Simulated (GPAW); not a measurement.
Write an ASE script for GPAW 26.7.0 that does the following.

| Quantity | Value |
| --- | --- |
| Task | relaxation of cell and atoms |
| Functional | RPBE |
| Potentials or basis | the program's PAW data sets (release 1.2.1) made for this functional |
| Cutoff | 600 eV |
| Basis | pw |
| k mesh | 10 × 10 × 5 |
| Occupations | fermi-dirac, width 0.05 eV |
| Spin | no spin polarisation |
| Maxiter | 150 |
| Optimizer | LBFGS |
| Fmax | 0.02 eV/Å |
| Max steps | 100 |
| Convergence | density=1e-05 forces=0.0001 |

Crystal: Hf.

```xyz
2
Lattice="3.1967 0.0000 0.0000 -1.5983 2.7684 0.0000 0.0000 0.0000 5.0578" Properties=species:S:1:pos:R:3 pbc="T T T"
Hf    1.5984    0.9228    3.7934
Hf    0.0000    1.8456    1.2645
```

The input as run:

run.py

```python
from ase import Atoms
from ase.filters import FrechetCellFilter
from ase.io import write
from ase.optimize import LBFGS
from gpaw import GPAW, PW

atoms = Atoms(['Hf', 'Hf'],
              cell=[[3.1967, 0.0, 0.0],
                    [-1.59835, 2.7684234083, 0.0],
                    [0.0, 0.0, 5.0578]],
              scaled_positions=[[0.6666666667, 0.3333333333, 0.75],
                                [0.3333333333, 0.6666666667, 0.25]],
              pbc=True)

calc = GPAW(mode=PW(600),
            xc='RPBE',
            kpts={'size': (10, 10, 5), 'gamma': True},
            occupations={'name': 'fermi-dirac', 'width': 0.05},
            nbands=24,
            convergence={'density': 1e-05, 'forces': 0.0001},
            maxiter=150,
            txt='gpaw.txt')
atoms.calc = calc
opt = LBFGS(FrechetCellFilter(atoms), trajectory='relax.traj', logfile='-')
done = opt.run(fmax=0.02, steps=100)
calc.write('gs.gpw')
write('result.traj', atoms)
print('Converged:', done)
print('Cell:', atoms.cell.cellpar().round(4))
print('Volume:', round(atoms.get_volume(), 4))
print(atoms.get_scaled_positions().round(5))
```

Potentials or basis: the program's PAW data sets (release 1.2.1) made for this functional, pw.

The run is started by

```bash
$ OMP_NUM_THREADS=1 python run.py
```

It gave:

```yaml
Relaxed_volume: 23.20 Å³/atom
Relaxed_cell: a = 3.239 Å, b = 3.239 Å, c = 5.105 Å, α = 90.00°, β = 90.00°, γ = 120.00°
Space_group_after_relaxing_to_0.05_Å: P6_3/mmc (No. 194)
Energy_gained_by_relaxing: 9.0 meV/atom
Ionic_steps: 6
Pressure_after_relaxing: -0.1 GPa
Band_gap_on_the_k_mesh: none (metal or under the smearing width)
```

Caveat: the real-space grid changes only in steps as the cell moves.

Wall time 2.2 min on 1 thread of Intel(R) Xeon(R) Platinum 8259CL CPU @ 2.50GHz (Skylake/Cascade Lake), on a shared host, peak memory 0.32 GiB.
